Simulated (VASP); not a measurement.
# NdH2 (Fm-3m) in VASP: further runs

One crystal, NdH2, is run at these levels: PBE; tasks: single point.

Everything below comes from runs of VASP 6.6.1. Logs are shortened: lines on timing, memory, paths and dates and some standing lists are left out, and cuts for length are marked.

## Step 1: The structure

Symmetry: Fm-3m, No. 225, cubic system. The conventional cell has a = 5.512 Å, b = 5.512 Å, c = 5.512 Å, α = 90.00°, β = 90.00°, γ = 90.00°. Nd (site symmetry m-3m) is surrounded by 8 H at 2.39 Å. Around H (site symmetry -43m) lie 4 Nd at 2.39 Å.

## Step 2: Single point, PBE, collinear spin, typed start

INCAR reads:

```
SYSTEM = NdH2
ALGO = Fast
EDIFF = 1E-6
ENCUT = 520
GGA = PE
ISIF = 2
ISMEAR = 0
ISPIN = 2
LASPH = .TRUE.
LCHARG = .FALSE.
LMAXMIX = 6
LORBIT = 11
LREAL = .FALSE.
LWAVE = .FALSE.
MAGMOM = 3.5 0 0
NBANDS = 19
NELM = 150
PREC = Accurate
SIGMA = 0.05
```

KPOINTS reads:

```
k-points
0
G
  12 12 12
  0 0 0
```

POSCAR reads:

```
NdH2
1.0
    0.0000000000      2.7560472017      2.7560472017
    2.7560472017      0.0000000000      2.7560472017
    2.7560472017      2.7560472017      0.0000000000
Nd H
1 2
Direct
    0.0000000000      0.0000000000      0.0000000000
    0.2500000000      0.2500000000      0.2500000000
    0.7500000000      0.7500000000      0.7500000000
```

Potentials or basis: VASP PAW PBE potentials, release 64 (Nd, H).

Run with:

```bash
cat potpaw_PBE.64/Nd/POTCAR potpaw_PBE.64/H/POTCAR > POTCAR
mpirun -np 1 vasp_std > vasp.out
```

OUTCAR:

```text
SYSTEM = NdH2
   EDIFF = 1E-6
   ENCUT = 520
   GGA = PE
   ISIF = 2
   ISMEAR = 0
   ISPIN = 2
   LASPH = .TRUE.
   LORBIT = 11
   LREAL = .FALSE.
   NELM = 150
   PREC = Accurate

 ion  position               nearest neighbor table
   1  0.000  0.000  0.000-
   2  0.250  0.250  0.250-
   3  0.750  0.750  0.750-

  LATTYP: Found a face centered cubic cell.
 ALAT       =     5.5120944034

  Lattice vectors:

 A1 = (   0.0000000000,   2.7560472017,   2.7560472017)
 A2 = (   2.7560472017,   0.0000000000,   2.7560472017)
 A3 = (   2.7560472017,   2.7560472017,   0.0000000000)

Analysis of symmetry for initial positions (statically):
=====================================================================
 Subroutine PRICEL returns:
 Original cell was already a primitive cell.

 Routine SETGRP: Setting up the symmetry group for a
 face centered cubic supercell.

 Subroutine GETGRP returns: Found 48 space group operations
 (whereof 48 operations were pure point group operations)
 out of a pool of 48 trial point group operations.

The static configuration has the point symmetry O_h .

Analysis of symmetry for dynamics (positions and initial velocities):
=====================================================================
 Subroutine PRICEL returns:
 Original cell was already a primitive cell.

 Routine SETGRP: Setting up the symmetry group for a
 face centered cubic supercell.

 Subroutine GETGRP returns: Found 48 space group operations
 (whereof 48 operations were pure point group operations)
 out of a pool of 48 trial point group operations.

The dynamic configuration has the point symmetry O_h .

Analysis of structural, dynamic, and magnetic symmetry:
=====================================================================
 Subroutine PRICEL returns:
 Original cell was already a primitive cell.

 Routine SETGRP: Setting up the symmetry group for a
 face centered cubic supercell.

 Subroutine GETGRP returns: Found 48 space group operations
 (whereof 48 operations were pure point group operations)
 out of a pool of 48 trial point group operations.

The overall configuration has the point symmetry O_h .

 Subroutine INISYM returns: Found 48 space group operations
 (whereof 48 operations are pure point group operations),
 and found     1 'primitive' translations

----------------------------------------------------------------------------------------

                                     Primitive cell

  volume of cell :      41.8687

  direct lattice vectors                    reciprocal lattice vectors
     0.000000000  2.756047202  2.756047202    -0.181419244  0.181419244  0.181419244
     2.756047202  0.000000000  2.756047202     0.181419244 -0.181419244  0.181419244
     2.756047202  2.756047202  0.000000000     0.181419244  0.181419244 -0.181419244

  length of vectors
     3.897639331  3.897639331  3.897639331     0.314227348  0.314227348  0.314227348

  position of ions in fractional coordinates (direct lattice)
     0.000000000  0.000000000  0.000000000
     0.250000000  0.250000000  0.250000000
     0.750000000  0.750000000  0.750000000

  ion indices of the primitive-cell ions
   primitive index   ion index
                 1           1
                 2           2
                 3           3

----------------------------------------------------------------------------------------

 KPOINTS: k-points

Automatic generation of k-mesh.
 Grid dimensions read from file:
 generate k-points for:   12   12   12

 Generating k-lattice:

  Cartesian coordinates                     Fractional coordinates (reciprocal lattice)
    -0.015118270  0.015118270  0.015118270     0.083333333  0.000000000  0.000000000
     0.015118270 -0.015118270  0.015118270     0.000000000  0.083333333  0.000000000
     0.015118270  0.015118270 -0.015118270     0.000000000  0.000000000  0.083333333

  Length of vectors
     0.026185612  0.026185612  0.026185612

  Shift w.r.t. Gamma in fractional coordinates (k-lattice)
     0.000000000  0.000000000  0.000000000

 Subroutine IBZKPT returns following result:
 ===========================================

 Found     72 irreducible k-points:

 Following reciprocal coordinates:
            Coordinates               Weight
  0.000000  0.000000  0.000000      1.000000
  0.083333  0.000000  0.000000      8.000000
  0.166667  0.000000  0.000000      8.000000
  0.250000  0.000000  0.000000      8.000000
  0.333333  0.000000  0.000000      8.000000
  0.416667  0.000000  0.000000      8.000000
[... 16 lines left out ...]
  0.500000  0.166667  0.000000     24.000000
 -0.416667  0.166667  0.000000     24.000000
 [... further k-points ...]
   k-points           NKPTS =     72   k-points in BZ     NKDIM =     72   number of bands    NBANDS=     19
   number of dos      NEDOS =    301   number of ions     NIONS =      3
   total plane-waves  NPLWV =  27000
   dimension x,y,z NGX =    30 NGY =   30 NGZ =   30
   dimension x,y,z NGXF=    60 NGYF=   60 NGZF=   60
   ions per type =               1   2
   NGX,Y,Z   is equivalent  to a cutoff of  12.80, 12.80, 12.80 a.u.
   NGXF,Y,Z  is equivalent  to a cutoff of  25.59, 25.59, 25.59 a.u.
 SYSTEM =  NdH2
   PREC   = accura    normal or accurate (medium, high low for compatibility)
   ISTART =      0    job   : 0-new  1-cont  2-samecut
   ICHARG =      2    charge: 1-file 2-atom 10-const
   ISPIN  =      2    spin polarized calculation?
   LNONCOLLINEAR =      F non collinear calculations
   LSORBIT =      F    spin-orbit coupling
   LASPH  =      T    aspherical Exc in radial PAW
   ENCUT  =  520.0 eV  38.22 Ry    6.18 a.u.   7.25  7.25  7.25*2*pi/ulx,y,z
   NELM   =    150;   NELMIN=  2; NELMDL= -5     # of ELM steps
   EDIFF  = 0.1E-05   stopping-criterion for ELM
   LREAL  =      F    real-space projection
   EDIFFG = 0.1E-04   stopping-criterion for IOM
   NSW    =      0    number of steps for IOM
   IBRION =     -1    ionic relax: 0-MD 1-quasi-New 2-CG
   NFREE  =      0    steps in history (QN), initial steepest desc. (CG)
   ISIF   =      2    stress and relaxation
   ISYM   =      2    0-nonsym 1-usesym 2-fastsym
   POTIM  = 0.5000    time-step for ionic-motion
   TEBEG  =    0.0;   TEEND  =   0.0 temperature during run
   PSTRESS=    0.0 pullay stress
   NELECT =      16.0000    total number of electrons
   NUPDOWN=      -1.0000    fix difference up-down
   EMIN   =  10.00;   EMAX   =-10.00  energy-range for DOS
   EFERMI =   0.00;   METHOD = LEGACY
   ISMEAR =     0;   SIGMA  =   0.05  broadening in eV -4-tet -1-fermi 0-gaus
   EFERMI_NEDOS =   21; number of points for ismear=-14 and -15
   IALGO  =     68    algorithm
   IMIX   =      4    mixing-type and parameters
     AMIX     =   0.40;   BMIX     =  1.00
     AMIX_MAG =   1.60;   BMIX_MAG =  1.00
  volume/ion in A,a.u.               =      13.96        94.18
  Fermi-wavevector in a.u.,A,eV,Ry     =   1.188005  2.245003 19.202654  1.411355
  Thomas-Fermi vector in A             =   2.324144
   LORBIT       =     11    0 simple, 1 ext, 2 COOP (PROOUT), +10 PAW based schemes
   GGA     = PE    functional components
   LHFCALC =     F    Hartree Fock is set to
   AEXX    =    0.0000 exact exchange contribution
   IVDW    =     0    specifies the selected vdW correction
   LEPSILON=     F    determine dielectric tensor
   LRPA    =     F    only Hartree local field effects (RPA)
 spin polarized calculation
 RMM-DIIS sequential band-by-band and
 Gauss-broadening in eV      SIGMA  =   0.05
  energy-cutoff  :      520.00
  volume of cell :       41.87
 maximum number of plane-waves:      1158
 NGX is ok and might be reduce to    30
   NGX = 15   NGY = 15   NGZ = 15

 number of electron      15.9999992 magnetization       3.7918162

 Free energy of the ion-electron system (eV)
  ---------------------------------------------------
  ext. energy  EPLUGINS =         0.00000000
  ---------------------------------------------------
  free energy    TOTEN  =       -15.25119911 eV

  energy without entropy =      -15.24929333  energy(sigma->0) =      -15.25024622

 E-fermi :   3.7557     XC(G=0):  -9.6885

 val. band max:        3.7547769663   @ k =   0.4167   0.0000   0.0000
 cond. band min:       3.7611999871   @ k =   0.5000   0.0000   0.0000
 fundamental gap:      0.0064230207
 Fermi energy:         3.7557103461

 spin component 1

 k-point     1 :       0.0000    0.0000    0.0000
  band No.  band energies     occupation
      1     -33.5391      1.00000
      2     -14.4217      1.00000
      3     -14.4217      1.00000
      4     -14.4217      1.00000
      5      -3.0454      1.00000
      6       1.6911      1.00000
[... 11 lines left out ...]
     18       7.3858      0.00000
     19      11.5832      0.00000
[... 489 lines left out ...]
      3     -14.6603      1.00000
      4     -14.5374      1.00000
      5      -1.0142      1.00000
      6       0.6401      1.00000
[... 11 lines left out ...]
     18       9.8535      0.00000
     19      10.6021      0.00000

 [... further k-points ...]

 spin component 2

 k-point     1 :       0.0000    0.0000    0.0000
  band No.  band energies     occupation
      1     -31.9942      1.00000
      2     -13.2062      1.00000
      3     -13.2062      1.00000
      4     -13.2062      1.00000
      5      -2.6320      1.00000
      6       1.8293      1.00000
[... 11 lines left out ...]
     18       8.2345      0.00000
     19      12.7176      0.00000
[... 489 lines left out ...]
      3     -13.4727      1.00000
      4     -13.3328      1.00000
      5      -0.7889      1.00000
      6       0.8832      1.00000
[... 11 lines left out ...]
     18      10.7887      0.00000
     19      11.5893      0.00000

 [... further k-points ...]

------------------------ aborting loop because EDIFF is reached ----------------------------------------

  FORCE on cell =-STRESS in cart. coord.  units (eV):
  Direction    XX          YY          ZZ          XY          YZ          ZX
  --------------------------------------------------------------------------------------
  -------------------------------------------------------------------------------------
  Total       -0.0111286     -0.0111286     -0.0111286     -0.0000000      0.0000000      0.0000000
  in kB       -0.4258553     -0.4258553     -0.4258553     -0.0000000      0.0000000      0.0000000
  external PRESSURE =      -0.4258553 kB  Pullay stress =       0.0000000 kB

 VOLUME and BASIS-vectors are now :
 -----------------------------------------------------------------------------
  energy-cutoff  :      520.00
  volume of cell :       41.87
      direct lattice vectors                 reciprocal lattice vectors
     0.000000000  2.756047202  2.756047202    -0.181419244  0.181419244  0.181419244
     2.756047202  0.000000000  2.756047202     0.181419244 -0.181419244  0.181419244
     2.756047202  2.756047202  0.000000000     0.181419244  0.181419244 -0.181419244

 POSITION                                       TOTAL-FORCE (eV/Angst)
 -----------------------------------------------------------------------------------
      0.00000      0.00000      0.00000         0.000000      0.000000      0.000000
      1.37802      1.37802      1.37802        -0.000000      0.000000     -0.000000
      4.13407      4.13407      4.13407        -0.000000     -0.000000      0.000000
 -----------------------------------------------------------------------------------
    total drift:                                0.000000     -0.000000     -0.000000

  FREE ENERGIE OF THE ION-ELECTRON SYSTEM (eV)
  ---------------------------------------------------
  free  energy   TOTEN  =       -15.2511991149 eV

  energy  without entropy=      -15.2492933327  energy(sigma->0) =      -15.25024622

 total charge

# of ion       s       p       d       f       tot
--------------------------------------------------
    1        1.986   5.454   0.432   3.248  11.120
    2        0.548   0.004   0.000   0.000   0.553
    3        0.548   0.004   0.000   0.000   0.553
--------------------------------------------------
tot          3.083   5.463   0.432   3.248  12.226

 magnetization (x)

# of ion       s       p       d       f       tot
--------------------------------------------------
    1       -0.013  -0.108   0.121   3.179   3.179
    2       -0.018   0.002   0.000   0.000  -0.016
    3       -0.018   0.002   0.000   0.000  -0.016
--------------------------------------------------
tot         -0.049  -0.105   0.121   3.179   3.146
```

Run time: 6.2 min. Hardware: 1 thread of Intel Xeon Platinum 8488C (Sapphire Rapids), shared host; peak memory 0.27 GiB.

Results:

```
Free energy                                           : -15.2512 eV
Pressure                                              : 0.0 GPa
Band gap on the k mesh                                : none (metal or under the smearing width)
Net moment                                            : 3.79 μB per cell
Site moments                                          : Nd +3.18; H -0.02 μB
Valence electrons inside the program's atomic spheres : Nd 11.12; H 0.55
```

Caveat: the magnetic or orbital state may not be the lowest; spin-orbit coupling is left out, which moves the levels of the heavy elements; without U or exact exchange the f levels are misplaced, which can close gaps and shift moments and volumes. The state reached can hang on the start; a lower one may exist.

(Part 1 of 2 ends here.)
